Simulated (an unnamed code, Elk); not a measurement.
# HgTe: a sweep of one setting

```
Hg Te
1.0
     0.00000    3.22350    3.22350
     3.22350    0.00000    3.22350
     3.22350    3.22350    0.00000
Hg Te
1 1
Cartesian
  0.0000 0.0000 0.0000
  4.8353 4.8353 4.8353
```

Atoms are numbered in the order listed.

The cell is COD entry 1539232, as deposited and not checked against the literature; nothing was relaxed.

No spin–orbit coupling, which matters for the heavy atoms here.

Sphere radii of the base run: Hg 2.52, Te 2.34 bohr.

The calculation used Elk 11.2.3 with local patches, DFT, PBE, all-electron APW+lo, Dirac cores, scalar-relativistic bands.

Numerical set-up: a Γ-centred 9×9×9 k mesh, Fermi–Dirac smearing of 0.0816 eV, R·Kmax = 8 on the mean sphere radius, lmax = 10, no spin polarisation; the unnamed code's LAPW agrees with Elk's plain run of this crystal in finding no gap (where the two part, Elk's levels and gaps are left out). One setting is then changed at a time.

The energy still moves near the base value, so the base itself isn't converged in absolute energy; differences converge sooner.

| rgkmax | free energy less the base's (meV/atom) | Hg1 1s below the Fermi level (eV) | charge in the sphere of Hg1 (e) | loops | basis size at Γ |
| --- | --- | --- | --- | --- | --- |
| 8.0 (base) | 0.0 | 83046.95 | 78.306 | 17 | 315 |
| 5 | 4423 | 83046.83 | 78.157 | 17 | 91 |
| 6 | 1412 | 83046.96 | 78.251 | 17 | 145 |
| 9 | -87.3 | 83046.95 | 78.309 | 17 | 419 |
| 5.5 | 2557 | 83046.94 | 78.212 | 17 | 121 |
| 7.5 | 115 | 83046.96 | 78.301 | 17 | 261 |

Wall time of the runs with 2 atoms in the input: unnamed code, 43 s. They ran on one thread of Intel Xeon Platinum 8375C (Ice Lake), where recorded. Each time covers all that its run computed. Some hosts were shared, and the unnamed code was a development build.
